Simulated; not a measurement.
# Zone-centre phonons of Al₃Ru₂: input and output

The calculation used DFT PBE, scalar-relativistic, plane waves, PAW.

Launched with:
```bash
dft run input.yaml --threads 2 --pin off --max-ram 6144MiB --backend cpu --events-out ev --progress --plain --runs-dir out
```

Input (bare energies are in eV):
```yaml
crystal:
  lattice:
    - [-1.5501363313, 1.5501363313, 7.1924415048]
    - [1.5501363313, -1.5501363313, 7.1924415048]
    - [1.5501363313, 1.5501363313, -7.1924415048]
  atoms:
    - { symbol: Al, position: [0.0, 0.0, 0.0] }
    - { symbol: Al, position: [0.8059878487, 0.8059878487, 0.0] }
    - { symbol: Al, position: [0.1940121513, 0.1940121513, 0.0] }
    - { symbol: Ru, position: [0.6057757735, 0.6057757735, 0.0] }
    - { symbol: Ru, position: [0.3942242265, 0.3942242265, 0.0] }
basis:
  ecutwfc: 420
kpoints:
  mp_grid: { grid: [16, 16, 16] }
hamiltonian:
  xc: pbe
scf:
  occupations: { method: fermi_dirac, width: 0.15 }
output:
  eigenvalues: true
phonons:
  method: dfpt
  eigenvectors: true
```

The end of the output:
```
--- Phonons (Γ-DFPT): 6 representative perturbations + reference, on 621 of 4096 k-points (Σ response iterations 20) ---
  k mesh reduced under 4 symmetry operations, with k and −k counted as one. Each operation leaves every solved displacement unchanged or reverses it
  ASR residual: 2.719e-3 → 0.000e0 eV/Å²; symmetrization residual: 1.092e-5 eV/Å²
  ASR residual per site (eV/Å²): 4.38e-5 2.85e-5 2.85e-5 2.72e-3 2.72e-3
  Γ frequencies (cm⁻¹): 0.00 0.00 0.00 141.24 141.24 175.91 250.27 250.27 255.88 280.99 280.99 344.50 344.50 382.71 383.50
  non-analytic LO–TO correction: not included (Born effective charges unavailable; polar crystals: no LO–TO splitting at Γ)
```

The run took 19 min on 2 threads of Arm Neoverse V1, on a shared host, peak memory 3.4 GiB.

In a metal, frequencies and elastic constants depend on the k mesh and the smearing, soft modes and shear constants most.